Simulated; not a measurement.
**Sr3Zn: what symmetry allows forces and stress to be**

```
CELL_PARAMETERS angstrom
5.72561 0.00000 0.00000
0.00000 5.13158 0.19246
0.00000 0.19246 5.33319
ATOMIC_POSITIONS crystal
Sr 0.50727 0.00000 0.50000
Sr 0.49917 0.50000 0.00000
Sr 0.99200 0.50000 0.50000
Zn 0.00156 0.00000 0.00000
```

Computed with DFT PBEsol, scalar-relativistic, plane waves, PAW.

Settings: cutoff 420 eV, Γ-centred mesh 6×8×8 on the computed 4-atom cell, Gaussian smearing of 0.10 eV; no spin polarisation.

This distorted cell has space group P2, with 2 operations.

Q: Without a calculation: in which directions can each atom feel a force?

A: A force must be left unchanged by every operation that keeps its atom in place, so it lies in the space that those operations leave fixed. Atoms that the group maps onto each other feel forces of one size.
```tsv
atom	site symmetry	operations at the site	equivalent to atom	allowed force (Cartesian)
Sr1	2	2	1	along (1.00, 0.00, 0.00)
Sr2	2	2	2	along (1.00, 0.00, 0.00)
Sr3	2	2	3	along (1.00, 0.00, 0.00)
Zn4	2	2	4	along (1.00, 0.00, 0.00)
```

That leaves 4 independent force components of 12, tied by 1 condition that the forces sum to zero, so 3 remain. A relaxation in this cell that keeps the symmetry moves the atoms in these directions alone.

Q: And the stress tensor?

A: It must be invariant under the point group, which leaves 4 independent components: xz, xy vanish.

Q: Do the computed values obey this?

A: Yes. Forces (eV/Å):
```
Sr1 -0.148  0.000  0.000
Sr2 -0.089  0.000  0.000
Sr3  0.262  0.000  0.000
Zn4 -0.025  0.000  0.000
```

Stress (GPa, compression positive, xx yy zz yz xz xy): -0.50 -0.13 -0.06 -1.20 0.00 0.00. The program imposes the same operations on density, forces and stress, so this confirms the analysis and is no independent test of the calculation.

Run time: the PBEsol single point behind this (4 atoms in its input) took 1.8 min of wall time on one thread (processor not recorded). The command was `dft run input.yaml --threads 1 --pin off --max-ram 1331MiB --backend cpu --events-out ev --progress --plain --runs-dir out`. The program was a development build.
